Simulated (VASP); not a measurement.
# HfN (Fm-3m) in VASP: notebook, part 2 of 2

VASP 6.6.1.

### 3 Band structure, r2SCAN, spin-orbit coupling, no magnetisation

Contents of INCAR:

```
PREC     = Accurate       # precision mode
ENCUT    = 520            # plane-wave cutoff, eV
EDIFF    = 1E-6           # SCF threshold, eV
ISMEAR   = -1             # smearing method
SIGMA    = 0.05           # smearing width, eV
LREAL    = F              # projectors in reciprocal space
LASPH    = T              # aspherical terms in the spheres
NELM     = 100            # most SCF steps
ALGO     = Normal         # electronic algorithm
ISIF     = 2              # what is computed and relaxed
LWAVE    = F              # write WAVECAR
LCHARG   = F              # write CHGCAR
MAGMOM   = 0 0 0 0 0 0    # initial moments
LORBIT   = 11             # projections on sites
LSORBIT  = T              # spin-orbit coupling
GGA_COMPAT= F            
LMAXMIX  = 4              # l up to which the mixer works
METAGGA  = R2SCAN         # meta-GGA
LMIXTAU  = T            
NBANDS   = 27             # bands
```

Contents of KPOINTS:

```
Automatic mesh
0
Gamma
  7 7 7
```

Contents of POSCAR:

```
HfN
1.0
    0.0000000000      2.2560000000      2.2560000000
    2.2560000000      0.0000000000      2.2560000000
    2.2560000000      2.2560000000      0.0000000000
Hf N
1 1
Direct
    0.0000000000      0.0000000000      0.0000000000
    0.5000000000      0.5000000000      0.5000000000
```

Contents of KPOINTS_OPT:

```
path GXWKGLUWLK,UX
15
line-mode
reciprocal
 0.0000000000  0.0000000000  0.0000000000  G
 0.5000000000  0.0000000000  0.5000000000  X

 0.5000000000  0.0000000000  0.5000000000  X
 0.5000000000  0.2500000000  0.7500000000  W

 0.5000000000  0.2500000000  0.7500000000  W
 0.3750000000  0.3750000000  0.7500000000  K

 0.3750000000  0.3750000000  0.7500000000  K
 0.0000000000  0.0000000000  0.0000000000  G

 0.0000000000  0.0000000000  0.0000000000  G
 0.5000000000  0.5000000000  0.5000000000  L

 0.5000000000  0.5000000000  0.5000000000  L
 0.6250000000  0.2500000000  0.6250000000  U

 0.6250000000  0.2500000000  0.6250000000  U
 0.5000000000  0.2500000000  0.7500000000  W

 0.5000000000  0.2500000000  0.7500000000  W
 0.5000000000  0.5000000000  0.5000000000  L

 0.5000000000  0.5000000000  0.5000000000  L
 0.3750000000  0.3750000000  0.7500000000  K

 0.6250000000  0.2500000000  0.6250000000  U
 0.5000000000  0.0000000000  0.5000000000  X
```

Potentials or basis: VASP PAW PBE potentials, release 64 (Hf_pv, N).

Launch:

```console
cat potpaw_PBE.64/Hf_pv/POTCAR potpaw_PBE.64/N/POTCAR > POTCAR
mpirun -np 1 vasp_ncl > vasp.out
```

OUTCAR:

```text
PREC = Accurate
   ENCUT = 520
   EDIFF = 1E-6
   ISMEAR = -1
   LREAL = F
   LASPH = T
   NELM = 100
   ISIF = 2
   LORBIT = 11
   LSORBIT = T
   METAGGA = R2SCAN

 ion  position               nearest neighbor table
   1  0.000  0.000  0.000-   2 2.26   2 2.26   2 2.26   2 2.26   2 2.26   2 2.26
   2  0.500  0.500  0.500-   1 2.26   1 2.26   1 2.26   1 2.26   1 2.26   1 2.26

  LATTYP: Found a face centered cubic cell.
 ALAT       =     4.5120000000

  Lattice vectors:

 A1 = (   0.0000000000,   2.2560000000,   2.2560000000)
 A2 = (   2.2560000000,   0.0000000000,   2.2560000000)
 A3 = (   2.2560000000,   2.2560000000,   0.0000000000)

Analysis of symmetry for initial positions (statically):
=====================================================================
 Subroutine PRICEL returns:
 Original cell was already a primitive cell.

 Routine SETGRP: Setting up the symmetry group for a
 face centered cubic supercell.

 Subroutine GETGRP returns: Found 48 space group operations
 (whereof 48 operations were pure point group operations)
 out of a pool of 48 trial point group operations.

The static configuration has the point symmetry O_h .

Analysis of symmetry for dynamics (positions and initial velocities):
=====================================================================
 Subroutine PRICEL returns:
 Original cell was already a primitive cell.

 Routine SETGRP: Setting up the symmetry group for a
 face centered cubic supercell.

 Subroutine GETGRP returns: Found 48 space group operations
 (whereof 48 operations were pure point group operations)
 out of a pool of 48 trial point group operations.

The dynamic configuration has the point symmetry O_h .

Analysis of structural, dynamic, and magnetic symmetry:
=====================================================================
 Subroutine PRICEL returns:
 Original cell was already a primitive cell.

 Routine SETGRP: Setting up the symmetry group for a
[... 783 lines left out ...]
      2.25600      2.25600      2.25600         0.000000     -0.000000      0.000000
 -----------------------------------------------------------------------------------
    total drift:                               -0.000000     -0.000000     -0.000000

  FREE ENERGIE OF THE ION-ELECTRON SYSTEM (eV)
  ---------------------------------------------------
  free  energy   TOTEN  =       -58.8483983988 eV

  energy  without entropy=      -58.8416176897  energy(sigma->0) =      -58.84500804

 Spin-Orbit-Coupling matrix elements

 Ion:    1  E_soc:     -1.2491932
 l=   1
     0.0000000    -0.2003921    -0.2003921
    -0.2003921     0.0000000    -0.2003921
    -0.2003921    -0.2003921     0.0000000
 l=   2
     0.0000000    -0.0026147     0.0000000    -0.0026147    -0.0051920
    -0.0026147     0.0000000    -0.0038940    -0.0026147    -0.0012980
     0.0000000    -0.0038940     0.0000000    -0.0038940     0.0000000
    -0.0026147    -0.0026147    -0.0038940     0.0000000    -0.0012980
    -0.0051920    -0.0012980     0.0000000    -0.0012980     0.0000000
 l=   3
     0.0000000     0.0000000     0.0000000     0.0000000     0.0000000     0.0000000     0.0000000
     0.0000000     0.0000000     0.0000000     0.0000000     0.0000000     0.0000000     0.0000000
     0.0000000     0.0000000     0.0000000     0.0000000     0.0000000     0.0000000     0.0000000
     0.0000000     0.0000000     0.0000000     0.0000000     0.0000000     0.0000000     0.0000000
     0.0000000     0.0000000     0.0000000     0.0000000     0.0000000     0.0000000     0.0000000
     0.0000000     0.0000000     0.0000000     0.0000000     0.0000000     0.0000000     0.0000000
     0.0000000     0.0000000     0.0000000     0.0000000     0.0000000     0.0000000     0.0000000

 Ion:    2  E_soc:     -0.0003684
 l=   1
     0.0000000    -0.0000614    -0.0000614
    -0.0000614     0.0000000    -0.0000614
    -0.0000614    -0.0000614     0.0000000
 l=   2
     0.0000000     0.0000000     0.0000000     0.0000000     0.0000000
     0.0000000     0.0000000     0.0000000     0.0000000     0.0000000
     0.0000000     0.0000000     0.0000000     0.0000000     0.0000000
     0.0000000     0.0000000     0.0000000     0.0000000     0.0000000
     0.0000000     0.0000000     0.0000000     0.0000000     0.0000000
 l=   3
     0.0000000     0.0000000     0.0000000     0.0000000     0.0000000     0.0000000     0.0000000
     0.0000000     0.0000000     0.0000000     0.0000000     0.0000000     0.0000000     0.0000000
     0.0000000     0.0000000     0.0000000     0.0000000     0.0000000     0.0000000     0.0000000
     0.0000000     0.0000000     0.0000000     0.0000000     0.0000000     0.0000000     0.0000000
     0.0000000     0.0000000     0.0000000     0.0000000     0.0000000     0.0000000     0.0000000
     0.0000000     0.0000000     0.0000000     0.0000000     0.0000000     0.0000000     0.0000000
     0.0000000     0.0000000     0.0000000     0.0000000     0.0000000     0.0000000     0.0000000

 total charge

# of ion       s       p       d       tot
------------------------------------------
    1        0.293   6.624   1.756   8.673
    2        1.244   2.538   0.000   3.782
--------------------------------------------------
tot          1.537   9.162   1.756  12.455

 magnetization (x)

# of ion       s       p       d       tot
------------------------------------------
    1        0.000   0.000   0.000   0.000
    2        0.000   0.000   0.000   0.000
--------------------------------------------------
tot          0.000   0.000   0.000   0.000

 magnetization (y)

# of ion       s       p       d       tot
------------------------------------------
    1       -0.000   0.000   0.000  -0.000
    2        0.000   0.000   0.000   0.000
--------------------------------------------------
tot         -0.000   0.000   0.000  -0.000

 magnetization (z)

# of ion       s       p       d       tot
------------------------------------------
    1        0.000   0.000   0.000   0.000
    2        0.000   0.000   0.000   0.000
--------------------------------------------------
tot          0.000   0.000   0.000   0.000
```

Results:

```
Free energy                                           : -58.8484 eV
Pressure                                              : 0.3 GPa
Valence electrons inside the program's atomic spheres : Hf 8.67; N 3.78
```

Caveat: the PAW data sets were made with another functional, which shifts forces and pressure a little.

### 4 Band structure, SCAN

Contents of INCAR:

```
SYSTEM = HfN
PREC = Accurate
ENCUT = 520
EDIFF = 1E-6
ISMEAR = -1
SIGMA = 0.05
LREAL = .False.
LASPH = .True.
NELM = 100
ALGO = Normal
ISIF = 2
LWAVE = .False.
LCHARG = .False.
LMAXMIX = 4
METAGGA = SCAN
LMIXTAU = .True.
```

Contents of KPOINTS:

```
Automatic mesh
0
Gamma
  10 10 10
  0 0 0
```

POSCAR is that of step 3.

KPOINTS_OPT is that of step 3.

Launch:

```console
cat potpaw_PBE.64/Hf_pv/POTCAR potpaw_PBE.64/N/POTCAR > POTCAR
mpirun -np 1 vasp_std > vasp.out
```

It converged, with:

```yaml
Free_energy: -75.9269 eV
Pressure: -3.5 GPa
Band_gap_along_the_path: none (metal or under the smearing width)
```

Levels at the corners of the path, in eV from the Fermi level:
| point | band 4 | band 5 | band 6 | band 7 | band 8 | band 9 | band 10 | band 11 |
| --- | --- | --- | --- | --- | --- | --- | --- | --- |
| Γ | -18.79 | -3.37 | -3.37 | -3.37 | -0.39 | -0.39 | -0.39 | 1.85 |
| X | -17.70 | -5.83 | -4.06 | -4.06 | -3.96 | 4.14 | 5.57 | 5.58 |
| X | -17.70 | -5.83 | -4.06 | -4.06 | -3.96 | 4.14 | 5.57 | 5.58 |
| W | -17.05 | -6.64 | -5.86 | -5.86 | 1.13 | 1.13 | 5.58 | 5.65 |
| W | -17.05 | -6.64 | -5.86 | -5.86 | 1.13 | 1.13 | 5.58 | 5.65 |
| K | -17.10 | -6.78 | -5.94 | -5.38 | -0.93 | 3.97 | 4.50 | 6.14 |
| K | -17.10 | -6.78 | -5.94 | -5.38 | -0.93 | 3.97 | 4.50 | 6.14 |
| Γ | -18.79 | -3.37 | -3.37 | -3.37 | -0.39 | -0.39 | -0.39 | 1.85 |
| Γ | -18.79 | -3.37 | -3.37 | -3.37 | -0.39 | -0.39 | -0.39 | 1.85 |
| L | -15.98 | -9.42 | -6.65 | -6.65 | 3.37 | 3.76 | 3.76 | 4.66 |
| L | -15.98 | -9.42 | -6.65 | -6.65 | 3.37 | 3.76 | 3.76 | 4.66 |
| U | -17.10 | -6.78 | -5.94 | -5.38 | -0.93 | 3.97 | 4.50 | 6.14 |
| U | -17.10 | -6.78 | -5.94 | -5.38 | -0.93 | 3.97 | 4.50 | 6.14 |
| W | -17.05 | -6.64 | -5.86 | -5.86 | 1.13 | 1.13 | 5.58 | 5.65 |
| W | -17.05 | -6.64 | -5.86 | -5.86 | 1.13 | 1.13 | 5.58 | 5.65 |
| L | -15.98 | -9.42 | -6.65 | -6.65 | 3.37 | 3.76 | 3.76 | 4.66 |
| L | -15.98 | -9.42 | -6.65 | -6.65 | 3.37 | 3.76 | 3.76 | 4.66 |
| K | -17.10 | -6.78 | -5.94 | -5.38 | -0.93 | 3.97 | 4.50 | 6.14 |
| U | -17.10 | -6.78 | -5.94 | -5.38 | -0.93 | 3.97 | 4.50 | 6.14 |
| X | -17.70 | -5.83 | -4.06 | -4.06 | -3.96 | 4.14 | 5.57 | 5.58 |

Caveat: the PAW data sets were made with another functional, which shifts forces and pressure a little; spin-orbit coupling is left out, which moves the levels of the heavy elements.

### 5 Overview

```csv
level,spin,k mesh,pressure (GPa)
r2SCAN,off,10 × 10 × 10,-0.1
r2SCAN,"SOC, no magnetisation",7 × 7 × 7,0.3
SCAN,off,10 × 10 × 10,-3.5
```

Alike in all rows: task band structure; potentials or basis VASP PAW PBE potentials, release 64 (Hf_pv, N); cell as given; cutoff (eV) 520; smearing fermi-dirac 0.05 eV.

The pressure there spans -3.5 GPa (SCAN) to 0.3 GPa (r2SCAN); a positive pressure means that this level wants a larger cell, a negative one a smaller.

Caveats: the PAW data sets were made with another functional, which shifts forces and pressure a little; spin-orbit coupling is left out, which moves the levels of the heavy elements (some runs).

Absolute energies hang on the potentials; compare differences alone.
